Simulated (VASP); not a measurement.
# BN (Pnma) in VASP: notebook

Runs on BN. Level: LDA. Tasks: single point.

Everything below comes from runs of VASP 6.6.1. Logs are shortened: lines on timing, memory, paths and dates and some standing lists are left out, and cuts for length are marked.

## 1. The undisturbed crystal

Symmetry: Pnma, No. 62, orthorhombic system. Conventional cell: a = 4.880 Å, b = 2.591 Å, c = 4.292 Å, α = 90.00°, β = 90.00°, γ = 90.00°. N (site symmetry m) is surrounded by 4 B at 1.51 to 1.65 Å. Around B (site symmetry m) lie 4 N at 1.51 to 1.65 Å.

Measurements of this composition are mostly on another form, of space group No. 194.

## 2. Single point, LDA

Input file INCAR:

```
PREC = Accurate
ENCUT = 650
EDIFF = 1E-7
ISMEAR = 0
SIGMA = 0.05
LREAL = F
LASPH = T
NELM = 100
ALGO = Normal
ISIF = 2
LWAVE = F
LCHARG = F
GGA = CA
NBANDS = 26
ADDGRID = F
```

Input file KPOINTS:

```
Automatic mesh
0
Gamma
  2 4 3
```

Input file POSCAR:

```
BN
1.0
    4.8800890000      0.0000000000      0.0000000000
    0.0000000000      2.5914640000      0.0000000000
    0.0000000000      0.0000000000      4.2920490000
N B
4 4
Direct
    0.3126810000      0.7789050000      0.1007580000
    0.6862050000      0.2199960000      0.9104900000
    0.1885540000      0.2516410000      0.5901280000
    0.8143530000      0.7609560000      0.4059790000
    0.3484130000      0.2497860000      0.9057480000
    0.1724810000      0.7260260000      0.4021060000
    0.8489350000      0.2255820000      0.5905950000
    0.6397780000      0.7695720000      0.0911510000
```

Potentials or basis: VASP PAW LDA potentials, release 64 (N, B).

On the command line:

```
> cat potpaw_LDA.64/N/POTCAR potpaw_LDA.64/B/POTCAR > POTCAR
> mpirun -np 1 vasp_std > vasp.out
```

OUTCAR:

```text
PREC = Accurate
   ENCUT = 650
   EDIFF = 1E-7
   ISMEAR = 0
   LREAL = F
   LASPH = T
   NELM = 100
   ISIF = 2
   GGA = CA

 Found     14 irreducible k-points:

 Following reciprocal coordinates:
            Coordinates               Weight
  0.000000  0.000000  0.000000      1.000000
  0.500000  0.000000  0.000000      1.000000
  0.000000  0.250000  0.000000      2.000000
  0.500000  0.250000  0.000000      2.000000
  0.000000  0.500000  0.000000      1.000000
  0.500000  0.500000  0.000000      1.000000
   k-points           NKPTS =     14   k-points in BZ     NKDIM =     14   number of bands    NBANDS=     26
   number of dos      NEDOS =    301   number of ions     NIONS =      8
   total plane-waves  NPLWV =  36288
   dimension x,y,z NGX =    42 NGY =   24 NGZ =   36
   dimension x,y,z NGXF=    84 NGYF=   48 NGZF=   72
   ions per type =               4   4
   NGX,Y,Z   is equivalent  to a cutoff of  14.31, 15.40, 13.94 a.u.
   NGXF,Y,Z  is equivalent  to a cutoff of  28.62, 30.79, 27.89 a.u.
 SYSTEM =  unknown system
   PREC   = accura    normal or accurate (medium, high low for compatibility)
   ISTART =      0    job   : 0-new  1-cont  2-samecut
   ICHARG =      2    charge: 1-file 2-atom 10-const
   ISPIN  =      1    spin polarized calculation?
   LNONCOLLINEAR =      F non collinear calculations
   LSORBIT =      F    spin-orbit coupling
   LASPH  =      T    aspherical Exc in radial PAW
   ENCUT  =  650.0 eV  47.77 Ry    6.91 a.u.  10.14  5.39  8.92*2*pi/ulx,y,z
   NELM   =    100;   NELMIN=  2; NELMDL= -5     # of ELM steps
   EDIFF  = 0.1E-06   stopping-criterion for ELM
   LREAL  =      F    real-space projection
   EDIFFG = 0.1E-05   stopping-criterion for IOM
   NSW    =      0    number of steps for IOM
   IBRION =     -1    ionic relax: 0-MD 1-quasi-New 2-CG
   NFREE  =      0    steps in history (QN), initial steepest desc. (CG)
   ISIF   =      2    stress and relaxation
   ISYM   =      2    0-nonsym 1-usesym 2-fastsym
   POTIM  = 0.5000    time-step for ionic-motion
   TEBEG  =    0.0;   TEEND  =   0.0 temperature during run
   PSTRESS=    0.0 pullay stress
   NELECT =      32.0000    total number of electrons
   NUPDOWN=      -1.0000    fix difference up-down
   EMIN   =  10.00;   EMAX   =-10.00  energy-range for DOS
   EFERMI =   0.00;   METHOD = LEGACY
   ISMEAR =     0;   SIGMA  =   0.05  broadening in eV -4-tet -1-fermi 0-gaus
   EFERMI_NEDOS =   21; number of points for ismear=-14 and -15
   IALGO  =     38    algorithm
   IMIX   =      4    mixing-type and parameters
     AMIX     =   0.40;   BMIX     =  1.00
     AMIX_MAG =   1.60;   BMIX_MAG =  1.00
  volume/ion in A,a.u.               =       6.78        45.79
  Fermi-wavevector in a.u.,A,eV,Ry     =   1.372711  2.594047 25.637923  1.884334
  Thomas-Fermi vector in A             =   2.498293
   LORBIT       =      0    0 simple, 1 ext, 2 COOP (PROOUT), +10 PAW based schemes
   GGA     = CA    functional components
   LHFCALC =     F    Hartree Fock is set to
   AEXX    =    0.0000 exact exchange contribution
   IVDW    =     0    specifies the selected vdW correction
   LEPSILON=     F    determine dielectric tensor
   LRPA    =     F    only Hartree local field effects (RPA)
 non-spin polarized calculation
 Gauss-broadening in eV      SIGMA  =   0.05
  energy-cutoff  :      650.00
  volume of cell :       54.28
 maximum number of plane-waves:      2063
 NGX is ok and might be reduce to    42
   NGX = 21   NGY = 11   NGZ = 17

 number of electron      32.0000002 magnetization

 Free energy of the ion-electron system (eV)
  ---------------------------------------------------
  ext. energy  EPLUGINS =         0.00000000
  ---------------------------------------------------
  free energy    TOTEN  =       -74.82795241 eV

  energy without entropy =      -74.82795241  energy(sigma->0) =      -74.82795241

 E-fermi :   5.9309     XC(G=0): -12.1737

 val. band max:        5.6402726711   @ k =   0.0000   0.0000   0.0000
 cond. band min:      10.9951156090   @ k =   0.5000   0.0000   0.3333
 fundamental gap:      5.3548429379
 Fermi energy:         5.9308712632

 k-point     1 :       0.0000    0.0000    0.0000
  band No.  band energies     occupation
      1     -14.0521      2.00000
      2     -11.4311      2.00000
      3     -10.4050      2.00000
      4      -8.3416      2.00000
      5      -3.2197      2.00000
      6      -2.8640      2.00000
[... 18 lines left out ...]
     25      16.5884      0.00000
     26      17.6483      0.00000

 k-point     2 :       0.5000    0.0000    0.0000
  band No.  band energies     occupation
      1     -13.4716      2.00000
      2     -12.7895      2.00000
      3      -9.2308      2.00000
      4      -8.7328      2.00000
      5      -3.9178      2.00000
      6      -3.3056      2.00000
[... 18 lines left out ...]
     25      16.5979      0.00000
     26      16.8572      0.00000

 k-point     3 :       0.0000    0.2500    0.0000
  band No.  band energies     occupation
      1     -13.1251      2.00000
      2     -10.6687      2.00000
      3      -9.7776      2.00000
      4      -8.2719      2.00000
      5      -3.2178      2.00000
      6      -2.4862      2.00000
[... 18 lines left out ...]
     25      16.9820      0.00000
     26      18.3138      0.00000

 k-point     4 :       0.5000    0.2500    0.0000
  band No.  band energies     occupation
      1     -12.5871      2.00000
      2     -11.9009      2.00000
      3      -8.9340      2.00000
      4      -8.4116      2.00000
      5      -3.2317      2.00000
      6      -2.5907      2.00000
[... 18 lines left out ...]
     25      17.4136      0.00000
     26      18.0913      0.00000

 k-point     5 :       0.0000    0.5000    0.0000
  band No.  band energies     occupation
      1     -10.9861      2.00000
      2     -10.2399      2.00000
      3      -9.2267      2.00000
      4      -8.9651      2.00000
      5      -3.4211      2.00000
      6      -3.2929      2.00000
[... 18 lines left out ...]
     25      18.4694      0.00000
     26      19.0803      0.00000

 k-point     6 :       0.5000    0.5000    0.0000
  band No.  band energies     occupation
      1     -10.6983      2.00000
      2      -9.9062      2.00000
      3      -9.8303      2.00000
      4      -9.2308      2.00000
      5      -3.0853      2.00000
      6      -2.9419      2.00000
[... 18 lines left out ...]
     25      18.5144      0.00000
     26      18.7346      0.00000

 [... further k-points ...]

------------------------ aborting loop because EDIFF is reached ----------------------------------------

  FORCE on cell =-STRESS in cart. coord.  units (eV):
  Direction    XX          YY          ZZ          XY          YZ          ZX
  --------------------------------------------------------------------------------------
  -------------------------------------------------------------------------------------
  Total       -4.9140546     -0.6889154     -2.0856435      1.2588788     -2.0175816     -0.7016341
  in kB     -145.0484068    -20.3347523    -61.5620481     37.1583930    -59.5530607    -20.7101709
  external PRESSURE =     -75.6484024 kB  Pullay stress =       0.0000000 kB

 VOLUME and BASIS-vectors are now :
 -----------------------------------------------------------------------------
  energy-cutoff  :      650.00
  volume of cell :       54.28
      direct lattice vectors                 reciprocal lattice vectors
     4.880089000  0.000000000  0.000000000     0.204914296  0.000000000  0.000000000
     0.000000000  2.591464000  0.000000000     0.000000000  0.385882266  0.000000000
     0.000000000  0.000000000  4.292049000     0.000000000  0.000000000  0.232988952

 POSITION                                       TOTAL-FORCE (eV/Angst)
 -----------------------------------------------------------------------------------
      1.52591      2.01850      0.43246         0.697857     -2.347081     -0.635343
      3.34874      0.57011      3.90787        -0.431994      3.493514     -2.420101
      0.92016      0.65212      2.53286         0.500333     -1.344627      1.812702
      3.97412      1.97199      1.74248        -0.175094     -2.443383     -1.413872
      1.70029      0.64731      3.88751        -0.861089      1.302619     -1.225207
      0.84172      1.88147      1.72586        -1.369816      2.173605      0.047454
      4.14288      0.58459      2.53486        -0.691644      2.114829      1.261720
      3.12217      1.99432      0.39122         2.331447     -2.949475      2.572648
 -----------------------------------------------------------------------------------
    total drift:                                0.000011     -0.000085      0.000114

  FREE ENERGIE OF THE ION-ELECTRON SYSTEM (eV)
  ---------------------------------------------------
  free  energy   TOTEN  =       -74.8279524069 eV

  energy  without entropy=      -74.8279524069  energy(sigma->0) =      -74.82795241
```

stdout:

```text
POSCAR found type information on POSCAR N B
 POSCAR found :  2 types and       8 ions
 scaLAPACK will be used
 LDA part: xc-table for (Slater(with rela. corr.)+CA(PZ))
 , standard interpolation
 POSCAR, INCAR and KPOINTS ok, starting setup
 FFT: planning ... GRIDC
 FFT: planning ... GRID_SOFT
 FFT: planning ... GRID
 WAVECAR not read
 entering main loop
```

Run time: 23 s. Hardware: 1 thread of Intel Xeon Platinum 8259CL at 2.50GHz (Skylake/Cascade Lake), shared host; peak memory 0.16 GiB.

These settings aren't checked as converged: the numbers below hold their error.

Results:

```yaml
Free_energy: -74.8280 eV
Pressure: -7.6 GPa
Largest_force: 4.556 eV/Å
Band_gap_on_the_k_mesh: 5.35 eV, indirect (least direct gap 5.78 eV)
```

Caveat: the k mesh is coarse (spacing up to 0.64 Å⁻¹), so the values aren't converged; an odd mesh through Γ misses points on the zone boundary, where band edges often lie.

(Continued in part 2 of 2.)
